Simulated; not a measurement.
Kick test of a cell of B2W

It was relaxed at this level from a cell as deposited in COD.

All numbers below come from DFT PBE, scalar-relativistic, plane waves, PAW. Plane waves to 420 eV, a k mesh through Γ of 12×12×4 on the computed 12-atom cell and Gaussian smearing (0.10 eV); no spin polarisation.

The cell below (12 atoms, space group P6_3/mmc (No. 194)) is relaxed within its symmetry.

```
B W
1.0
     3.01788    0.00000    0.00000
    -1.50894    2.61356    0.00000
     0.00000    0.00000   14.05290
B W
8 4
Cartesian
  0.0000 1.7424 13.7299
  1.5089 0.8712 6.7035
  0.0000 1.7424 7.3494
  1.5089 0.8712 0.3230
  0.0000 1.7424 10.5397
  1.5089 0.8712 3.5132
  0.0000 0.0000 3.5132
  0.0000 0.0000 10.5397
  0.0000 1.7424 1.8992
  1.5089 0.8712 8.9256
  0.0000 1.7424 5.1273
  1.5089 0.8712 12.1537
```

For the test it was strained at random (σ = 1.5 % a component), the atoms were moved at random (σ = 0.05 Å), and all was relaxed again on a coarse 12×12×2 mesh (in the run’s order of axes) with 0.20 eV smearing, with no symmetry imposed.

These runs have no spin–orbit coupling, which can matter for W.

**Question.** Is the structure stable against such a distortion?

**Answer.** It returns, within 1 meV/atom of the unmoved cell on that mesh and with the same symmetry when read at 0.1 Å. So it is stable against the distortions that fit this cell and that this random move excites. Modes that don't fit the cell aren't tested.

Wall-clock times with 12 atoms in the input, where recorded: PBE single point, 12 s; PBE cell relaxation (2 runs), 2 to 6.8 min each. They ran on one thread of Intel Xeon Platinum 8259CL (Skylake/Cascade Lake). Launch command: `dft run input.yaml --threads 1 --pin off --max-ram 2560MiB --backend cpu --events-out ev --progress --plain --runs-dir out`. Each time covers all that its run computed. The hosts were shared with other jobs. The program was a development build.
